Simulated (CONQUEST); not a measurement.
# AlN (F-43m) in CONQUEST: equation of state

How stiff is AlN in PBEsol, and what volume does it want? The cell is scaled to several volumes.

Everything below comes from runs of CONQUEST 1.3. Logs are shortened: lines on timing, memory, paths and dates and some standing lists are left out, and cuts for length are marked.

### 1 The crystal as given

It takes space group F-43m (No. 216, cubic). The conventional cell has a = 4.368 Å, b = 4.368 Å, c = 4.368 Å, α = 90.00°, β = 90.00°, γ = 90.00°. Al (site symmetry -43m) is surrounded by 4 N at 1.89 Å. Around N (site symmetry -43m) lie 4 Al at 1.89 Å.

Measurements of this composition are mostly on another form, of space group No. 186.

### 2 Equation of state, PBEsol, 9.79 Å³/atom (volume scaled by 0.94)

Conquest_input reads:

```
IO.Title AlN
IO.Coordinates coords.dat
IO.FractionalAtomicCoords T
IO.Iprint 2
IO.Iprint_init 1
General.NumberOfSpecies 2
General.PseudopotentialType hamann
AtomMove.TypeOfRun static
AtomMove.FullStress T
Grid.PointsAlongX 36
Grid.PointsAlongY 36
Grid.PointsAlongZ 48
DM.SolutionMethod diagon
Diag.MPMesh T
Diag.GammaCentred T
Diag.MPMeshX 9
Diag.MPMeshY 9
Diag.MPMeshZ 6
Diag.kT 0.00183747
minE.SCTolerance 1e-6
SC.MaxIters 100
IO.AtomChargeOutput T
%block ChemicalSpeciesLabel
1 26.980 Al
2 14.010 N
%endblock
```

coords.dat reads:

```
    5.7175218907     0.0000000000     0.0000000000
    0.0000000000     5.7175218907     0.0000000000
    0.0000000000     0.0000000000     8.0857970008
4
  0.0000000000   0.0000000000   0.0000000000 1 T T T
  0.5000000000   0.5000000000   0.5000000000 1 T T T
  0.0000000000   0.5000000000   0.7500000000 2 T T T
  0.5000000000   0.0000000000   0.2500000000 2 T T T
```

Potentials or basis: PseudoDojo NC PBEsol, DZP, grid of 36 × 36 × 48 points.

Command:

```sh
> OMP_NUM_THREADS=1 Conquest
```

Log:

```text
Simulation cell dimensions:     5.7175 a0 x     5.7175 a0 x     8.0858 a0

      Atomic coordinates (a0)
         Atom         X         Y         Z  Species
            1    0.0000    0.0000    0.0000        1
            2    2.8588    2.8588    4.0429        1
            3    0.0000    2.8588    6.0643        2
            4    2.8588    0.0000    2.0214        2

         Monkhorst-Pack mesh:   9 x   9 x   6 gamma-centred
        This calculation includes non-local pseudopotentials,
         with a maximum core radius of      8.23709393

    Job title: AlN
    Job to be run: static calculation

[... 5 lines left out ...]
      Using Fermi-Dirac smearing

    Integration grid size:     36 x   36 x   48

    Integration grid spacing:  0.159 a0 x 0.159 a0 x 0.168 a0

    Number of species:  2
    --------------------------------------------------------
    |   #  mass (au)  Charge (e)  SF Rad (a0)  NSF  Label  |
    --------------------------------------------------------
    |   1     26.980       3.000        8.423   13  Al     |
    |   2     14.010       5.000        5.727   13  N      |
    --------------------------------------------------------
          SCF tolerance:                 0.00000100
          SCF iterations:               100

    LibXC version:  6. 2. 2
    Using the GGA functional Perdew, Burke & Ernzerhof SOL
    Using the GGA functional Perdew, Burke & Ernzerhof SOL

           radial cut-off to be used is taken to be max PAO cut-off radius for this species:    8.237094

           greatest ang. mom. for making density from PAOs:  2

           radial cut-off to be used is taken to be max PAO cut-off radius for this species:    5.483972

           greatest ang. mom. for making density from PAOs:  2
    Minimum blocs/proc is      972. Maximum blocs/proc is      972
    set_atom_dens: In set_atomic_density, electrons :      16.000000000000
 matrix_size & matrix_size_padH =           52          52

    Screened ion int: energy:     -16.520025283172 Ha

    new_SC_potl: Starting.  Tolerance:  0.10000E-05

    PulayMixSC: Starting Pulay mixing, A_up =  0.500 A_dn =  0.500
    PulayMixSC: Spin non-polarised calculation.
          Harris-Foulkes Energy            :       -25.646240183177888 Ha
          (TS=0 as O(N) or entropic contribution is negligible)
          DFT Total Energy                 :       -25.258863141901642 Ha
          Total number of electrons        :        16.000000000000043
    PulayMixSC: Pulay iteration     1 residual:              0.18533E-01
          Harris-Foulkes Energy            :       -25.507022400144859 Ha
          (TS=0 as O(N) or entropic contribution is negligible)
          DFT Total Energy                 :       -25.470363874557492 Ha
          Total number of electrons        :        16.000007448084208
    PulayMixSC: Pulay iteration     2 residual:              0.78962E-02
          Harris-Foulkes Energy            :       -25.492809914162493 Ha
          (TS=0 as O(N) or entropic contribution is negligible)
          DFT Total Energy                 :       -25.492272735203066 Ha
          Total number of electrons        :        16.000008281439975
    PulayMixSC: Pulay iteration     3 residual:              0.22138E-02
          Harris-Foulkes Energy            :       -25.492354203698099 Ha
          (TS=0 as O(N) or entropic contribution is negligible)
          DFT Total Energy                 :       -25.492352646697043 Ha
          Total number of electrons        :        16.000011368942452
    PulayMixSC: Pulay iteration     4 residual:              0.11954E-03
          Harris-Foulkes Energy            :       -25.492352668437448 Ha
          (TS=0 as O(N) or entropic contribution is negligible)
          DFT Total Energy                 :       -25.492352675718625 Ha
          Total number of electrons        :        16.000011214772044
    PulayMixSC: Pulay iteration     5 residual:              0.94926E-05
          Harris-Foulkes Energy            :       -25.492352677837172 Ha
          (TS=0 as O(N) or entropic contribution is negligible)
          DFT Total Energy                 :       -25.492352676678166 Ha
          Total number of electrons        :        16.000011237191622
    PulayMixSC: Pulay iteration     6 residual:              0.12556E-05
          Harris-Foulkes Energy            :       -25.492352677427430 Ha
          (TS=0 as O(N) or entropic contribution is negligible)
          DFT Total Energy                 :       -25.492352677257497 Ha
          Total number of electrons        :        16.000011236621191
    PulayMixSC: Pulay iteration     7 residual:              0.39171E-06
    PulayMixSC: Reached SCF tolerance of  0.39171E-06 after      7 iterations
      | Number of electrons      =        16.000011
      |* band energy as 2Tr[K.H] =        -8.522860765024918 Ha
      |  screened ion-ion energy =       -16.520025283172323 Ha
      |  Ha correction           =        -1.245515089318006 Ha
      |  XC correction           =         0.796057134385914 Ha
      |* Harris-Foulkes energy   =       -25.492352677427430 Ha
      |* DFT total energy        =       -25.492352677257497 Ha
      |  estimated accuracy      =        -0.000000000169933 Ha

    force: Forces on atoms (Ha/a0)
    force:  Atom   X              Y              Z
    force:     1  -0.0000000000  -0.0000000000  -0.0000000000
    force:     2   0.0000000000   0.0000000000   0.0000000000
    force:     3  -0.0000000000  -0.0000000000   0.0000000000
    force:     4   0.0000000000   0.0000000000  -0.0000000000

    force: Maximum force :        0.00000000(Ha/a0) on atom         2 in z direction
    force: Force Residual:        0.00000000 Ha/a0
    force: Total stress:        -19.02134407     0.00000000     0.00000000 GPa
                             0.00000000   -19.02134407     0.00000000
                             0.00000000     0.00000000   -18.62771561
    force: Average pressure:     18.89013458 GPa

    force: Finished force
    get_E_and_F: Change in energy during last step of electronic optimisation:  0.40974E-09

    BIBLIOGRAPHY: Please consider citing the following references in the conquest.bib file

    CONQUEST:         Bowler2002pt, Miyazaki2004, Nakata2020
    Basis:            Bowler2019
    DM:               Bowler:2006xr
    Pseudopotentials: Hamann2013, Bowler2019
    XC references from LibXC:
```

It took 5.8 min on 1 thread of Intel Xeon Platinum 8175M at 2.50GHz (Skylake/Cascade Lake), shared host; peak memory 0.81 GiB.

Results:

- Free energy: -693.6823 eV
- Pressure: 18.9 GPa
- Band gap on the k mesh: 3.16 eV
- Mulliken charges: Al +0.57; N -0.57 e

Caveat: Mulliken charges move with the basis; an odd mesh through Γ misses points on the zone boundary, where band edges often lie; the basis of atomic orbitals isn't converged, which shifts pressures, moduli and gaps; the run breaks the cell's symmetry a little.

### 3 Equation of state, PBEsol, 10.00 Å³/atom (volume scaled by 0.96)

Conquest_input is that of step 2.

coords.dat reads:

```
    5.7577874559     0.0000000000     0.0000000000
    0.0000000000     5.7577874559     0.0000000000
    0.0000000000     0.0000000000     8.1427411094
4
  0.0000000000   0.0000000000   0.0000000000 1 T T T
  0.5000000000   0.5000000000   0.5000000000 1 T T T
  0.0000000000   0.5000000000   0.7500000000 2 T T T
  0.5000000000   0.0000000000   0.2500000000 2 T T T
```

Potentials or basis: PseudoDojo NC PBEsol, DZP, grid of 36 × 36 × 48 points.

Command:

```sh
> OMP_NUM_THREADS=1 Conquest
```

Wall time 5.8 min (1 thread of Intel Xeon Platinum 8175M at 2.50GHz (Skylake/Cascade Lake), shared host); peak memory 0.81 GiB.

The run converged. Its results:

```
Free energy            : -693.7668 eV
Pressure               : 13.7 GPa
Band gap on the k mesh : 3.15 eV
Mulliken charges       : Al +0.61; N -0.61 e
```

Caveat: Mulliken charges move with the basis; an odd mesh through Γ misses points on the zone boundary, where band edges often lie; the basis of atomic orbitals isn't converged, which shifts pressures, moduli and gaps; the run breaks the cell's symmetry a little.

### 4 Equation of state, PBEsol, 10.21 Å³/atom (volume scaled by 0.98)

Conquest_input is that of step 3.

coords.dat reads:

```
    5.7974975898     0.0000000000     0.0000000000
    0.0000000000     5.7974975898     0.0000000000
    0.0000000000     0.0000000000     8.1988997192
4
  0.0000000000   0.0000000000   0.0000000000 1 T T T
  0.5000000000   0.5000000000   0.5000000000 1 T T T
  0.0000000000   0.5000000000   0.7500000000 2 T T T
  0.5000000000   0.0000000000   0.2500000000 2 T T T
```

Command:

```sh
> OMP_NUM_THREADS=1 Conquest
```

Wall time 5.8 min (1 thread of Intel Xeon Platinum 8175M at 2.50GHz (Skylake/Cascade Lake), shared host); peak memory 0.81 GiB.

The run converged. Its results:

| Quantity | Value |
| --- | --- |
| Free energy | -693.8233 eV |
| Pressure | 7.9 GPa |
| Band gap on the k mesh | 3.14 eV |
| Mulliken charges | Al +0.64; N -0.64 e |

Caveat: Mulliken charges move with the basis; an odd mesh through Γ misses points on the zone boundary, where band edges often lie; the basis of atomic orbitals isn't converged, which shifts pressures, moduli and gaps; the run breaks the cell's symmetry a little.

[end of part 1 of 2]
